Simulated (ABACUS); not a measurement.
**NbC (Niobocarbide) under changes of volume**

One of the cells (11.158 Å³/atom); the others are scaled copies at fixed shape and fractional positions:

```
Nb C
1.0
     0.00000    2.23455    2.23455
     2.23455    0.00000    2.23455
     2.23455    2.23455    0.00000
Nb C
1 1
Cartesian
  0.0000 0.0000 0.0000
  2.2346 2.2346 2.2346
```

| Quantity | Value |
| --- | --- |
| Program | ABACUS 3.10.1 |
| Functional | PBE |
| Potentials or basis | PseudoDojo NC SR 0.4.1 PBE standard |
| Cutoff | 1116 eV |
| Density cutoff | 4463 eV |
| Basis | plane waves |
| k mesh | 10 × 10 × 10 |
| Occupations | fermi-dirac, width 0.05 eV |
| Spin | no spin polarisation |

```csv
volume (Å³/atom),energy over the lowest point (meV/atom),pressure (GPa)
10.488,59.15,25.6
10.711,29.19,17.4
10.934,10.03,10.0
11.158,?,?
11.381,0.00,-2.5
11.604,7.30,-8.0
```

What does the run at 11.158 Å³/atom give?

Energy over the lowest point 0.63 meV/atom; pressure 3.4 GPa.

Worked out: A Birch-Murnaghan fit of order 3 (a polynomial in V^(-2/3)) to the other rows has its minimum at 11.28 Å³/atom with B0 = V·E''(V) = 300 GPa and B' = 4.2. It gives 0.60 meV/atom at 11.158 Å³/atom, against the run's 0.63, and -dE/dV = 3.5 GPa, against 3.4.

Energies are extrapolated to zero smearing.

Run times: 6 timed runs behind this (PBE equation of state; inputs of 2 atoms) took 6 to 8 s of wall time each (median 6.9 s), on 4 MPI ranks of Intel Xeon 6975P-C (Granite Rapids). Launch command: `OMP_NUM_THREADS=1 mpirun -np 4 abacus > log`. The hosts were shared, so the times are rough.
